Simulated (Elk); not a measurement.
**GaN: changing the functional**

It takes space group F-43m (No. 216, cubic). The conventional cell has a = 4.507 Å, b = 4.507 Å, c = 4.507 Å, α = 90.00°, β = 90.00°, γ = 90.00°. Ga (site symmetry -43m) has 4 N at 1.95 Å as nearest neighbours. Around N (site symmetry -43m) lie 4 Ga at 1.95 Å.

The cell is a database's computed one, not the measured one.

Kept alike: task band structure; k mesh 10 × 10 × 10; occupations fermi-dirac, width 0.05 eV; no spin polarisation. Program: Elk, all-electron APW+lo. The mesh is that of the run's cell of 2 atoms. No spin-orbit coupling.

| functional | band gap (eV) |
| --- | --- |
| LDA | 1.732 |
| PBE | 1.728 |
| PBEsol | 1.672 |

Gaps are the smaller of the mesh's and the band path's.

What does the functional change here?

The band gap runs from 1.672 (PBEsol) to 1.732 eV (LDA). From PBE: LDA +0.004; PBEsol -0.056.

The three functionals give almost the same gap, and all of them fall far below the measured gap of zinc-blende GaN, which is a wide-gap semiconductor. Their agreement therefore reflects a shared error, not accuracy. Semilocal Kohn-Sham gaps lack the derivative discontinuity of the exchange-correlation potential, and Ga 3d states placed too shallow probably add to the error by pushing the N 2p valence-band top upwards through p-d repulsion.

The small spread is reasonable for a single cell. The gap separates N 2p-like valence states from a conduction-band minimum of mainly cation and anion s character, and gradient corrections shift these edges by similar amounts. The larger differences often seen between such functionals come largely from each one's own relaxed volume, to which the antibonding s-like band edge is sensitive. The order does not follow gradient strength either: PBEsol, whose exchange enhancement is weaker than PBE's, lies below both LDA and PBE rather than between them. The results thus give no grounds for preferring one of the three for the gap.

Wall-clock times with 2 atoms in the input: LDA band structure, 68 s; PBEsol band structure, 70 s; PBE band structure, 74 s. They ran on 2 threads of Arm Neoverse N1. Launch command: `OMP_NUM_THREADS=2 elk`. This isn't a like-for-like benchmark. The hosts were shared with other jobs, which can slow a run.
